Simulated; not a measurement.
**Two inputs for Rb2CO3**

Cell: a structure deposited in the COD, ions relaxed with PBE at fixed cell.

Space group P2_1/c (No. 14); a = 5.8745, b = 10.1290, c = 7.3073 Å, β = 97.29°.

| site | Wyckoff | site symmetry | x | y | z |
| --- | --- | --- | --- | --- | --- |
| Rb1 | 4e | 1 | 0.2612 | 0.7705 | 0.5284 |
| Rb5 | 4e | 1 | 0.2414 | 0.4178 | 0.6966 |
| C | 4e | 1 | 0.2475 | 0.4173 | 0.2547 |
| O13 | 4e | 1 | 0.0653 | 0.3484 | 0.2752 |
| O17 | 4e | 1 | 0.2619 | 0.5389 | 0.3135 |
| O21 | 4e | 1 | 0.4143 | 0.3650 | 0.1791 |

One atom of each set is listed.

Reference run. Level of theory: DFT, PBE, plane waves and PAW, scalar-relativistic, 420 eV cutoff, Γ-centred 4×2×3 k-points, Fermi–Dirac smearing 0.02 eV.

(1) The input is changed as follows: `hamiltonian.xc`: pbe → pbesol; `scf.eigensolver.kind`: not typed → davidson. What happens to V_zz (10²¹ V/m²) and η?

Answers

(1) 

```csv
site,V_zz reference,η reference,V_zz changed,η changed
Rb1,2.79,0.72,2.61,0.73
Rb5,6.14,0.29,5.92,0.30
C,2.56,0.04,2.56,0.04
O13,-11.96,0.96,-11.68,0.95
O17,-11.93,0.98,-11.65,0.97
O21,-12.00,0.93,-11.73,0.92
```

The largest change of V_zz is on O13, from -11.96 to -11.68. In per cent, |V_zz| changes by -6 to -3 on Rb, 0 on C, -2 on O (all sites that start above 0.5).

On the reference run: Without spin–orbit coupling (the program notes it for Rb) the gradients can shift by some per cent, and by up to a factor of two, as the program warns.

Run times: of two timed runs behind this (inputs of 24 atoms), the shorter needed 25 s of wall time and the longer 74 s, on 4 threads of Arm Neoverse V1. Launch command: `dft run input.yaml --threads 4 --pin off --max-ram 8192MiB --backend cpu --events-out ev --progress --plain --runs-dir out`. The hosts were shared with other jobs. The program was a development build.
